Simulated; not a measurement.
# In2Si2O7, one structure, two calculations

Cell: a COD entry, ions relaxed with PBE at fixed cell.

Space group C2/m (No. 12); a = 6.6260, b = 8.6040, c = 4.7070 Å, β = 102.94°.

| site | Wyckoff | site symmetry | x | y | z |
| --- | --- | --- | --- | --- | --- |
| In | 4g | 2 | 0.5000 | 0.8063 | 0.0000 |
| Si | 4i | m | 0.2218 | 0.0000 | 0.4110 |
| O5 | 2c | 2/m | 0.0000 | 0.0000 | 0.5000 |
| O6 | 4i | m | 0.3921 | 0.0000 | 0.7190 |
| O8 | 8j | 1 | 0.2370 | 0.1575 | 0.2214 |

One atom of each set is listed; the run and its k-mesh use a cell of 11 atoms with edges of 5.43, 5.43, 4.71 Å.

First run. Computed with an electronic-structure code: DFT, PBE, plane waves and PAW, scalar-relativistic, 420 eV cutoff, Γ-centred 5×5×5 k-points, Fermi–Dirac smearing 0.02 eV.

| site | V_zz (10²¹ V/m²) | η |
| --- | --- | --- |
| In | 8.91 | 0.31 |
| Si | 1.97 | 0.44 |
| O5 | 9.56 | 0.12 |
| O6 | -7.76 | 0.45 |
| O8 | -7.40 | 0.58 |

Second run. The same atoms and settings, except that the functional is r2SCAN and the cutoff is 500 eV.

**Question.** Given the first result, estimate the second.

**Answer.** 

```
site   V_zz     η  change of V_zz
  In   8.95  0.31           +0.04
  Si   1.94  0.42           -0.03
  O5   9.37  0.12           -0.19
  O6  -7.65  0.46           +0.11
  O8  -7.08  0.59           +0.32
```

The largest change of V_zz is on O8, from -7.40 to -7.08. In per cent, |V_zz| changes by 0 on In, -1 on Si, -4 to -1 on O (all sites that start above 0.5).

Without spin–orbit coupling (the program notes it for In) the gradients can shift by some per cent, and by up to a factor of two, as the program warns.
For the first run: At this cell the PBE pressure is 7 GPa, so with PBE the cell would grow if it were relaxed.
For the second run: The largest force is 0.3 eV/Å, so the atoms aren't at the calculated equilibrium and relaxing them would move these values.

Of two timed runs behind this (inputs of 11 atoms), the shorter took 55 s of wall time and the longer 65 s, on one thread of Arm Neoverse V1. Launch command: `dft run input.yaml --threads 1 --pin off --max-ram 2560MiB --backend cpu --events-out ev --progress --plain --runs-dir out`. The hosts were shared, and the program was a development build.
